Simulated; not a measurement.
# CuAu: the effect of functional

CuAu:

```
Au Cu
1.0
     1.44306    0.83315    4.25617
    -1.44306    0.83315    4.25617
     0.00000   -1.66630    4.25617
Au Cu
1 1
Direct
  0.00000 0.00000 0.00000
  0.50000 0.50000 0.50000
```

The cell comes from a database or a generator and needn't be the stable form of this composition.

Alike in all runs:

- Program: an electronic-structure code
- Task: band structure
- Potentials or basis: all-electron LAPW, scalar-relativistic
- Cutoff: 273 eV (chosen from the basis error)
- Basis error allowed: 0.001 eV/atom
- k mesh: 11 × 11 × 11
- Occupations: fermi-dirac, width 0.05 eV
- Spin: no spin polarisation

Q: One run gave: pressure -8.1 GPa. Which functional did it use?
A. PBEsol
B. r2SCAN
C. LDA

A: A.

```tsv
functional	pressure (GPa)
PBEsol	-8.1
LDA	-12.8
r2SCAN	-4.7
```

Timing: 3 timed runs behind this (inputs of 2 atoms) took 20 to 90 s of wall time each, on one thread of AMD EPYC 9R45 (Zen 5) or Intel Xeon at 2.7 GHz. The hosts were shared, and the program was a development build.
